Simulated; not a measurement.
**Donors, acceptors and traps in GaN (F-43m)**

Plane-wave DFT, PBE, scalar-relativistic PAW potentials, cutoff 420 eV, no spin-orbit coupling; collinear spin where a cell may carry moments. Host GaN (F-43m), Kohn–Sham gap 1.54 eV. Supercells of the given numbers of host atoms, atoms relaxed at the host's cell, one site and start each; cells this small leave errors of tenths of an eV. Charged cells carry image-charge and alignment terms; levels count from the valence band top.

| defect | host atoms | levels between neighbouring charges (eV) |
| --- | --- | --- |
| Al on a Ga site (a) | 32 | (+1/0) under the valence top, (0/-1) over the conduction bottom |
| O on a N site (c) | 32 | (+1/0) over the conduction bottom, (0/-1) over the conduction bottom |
| Y on a Ga site (a) | 32 | (+1/0) under the valence top, (0/-1) over the conduction bottom |

**Question.** Which charge does each defect take with the Fermi level 0.1 eV inside either band edge, and what does it do to the carriers?

**Answer.** A charge q is lowest where E(q) + qE_F is least, so a level marks the Fermi energy at which two charges cost the same; where a level to a lower charge lies under the one before it, the charge between is skipped.
- Al on a Ga site (a): 0 near the valence top, 0 near the conduction bottom; neutral across this gap.
- O on a N site (c): +1 near the valence top, +1 near the conduction bottom; donor with its level within 0.2 eV of the conduction band or above it (partly filled band).
- Y on a Ga site (a): 0 near the valence top, 0 near the conduction bottom; neutral across this gap.

Where marked, a charge state leaves a partly filled band, of the host or of a defect level that is degenerate or spread by the small cell, so the level is doubtful. Only the charges computed compete, so others of either sign may be missing and a defect may be amphoteric. A level outside the gap means that the carrier costs less in a host band than on the defect. Shallow levels can't be resolved in cells this small, and a functional that widens the gap moves the band edges away from deep levels, so a level near an edge here may be deep in the real crystal.

Cost: about 16 core-minutes for the runs cited, on Arm Neoverse V2, Arm Neoverse V1 (shared hosts).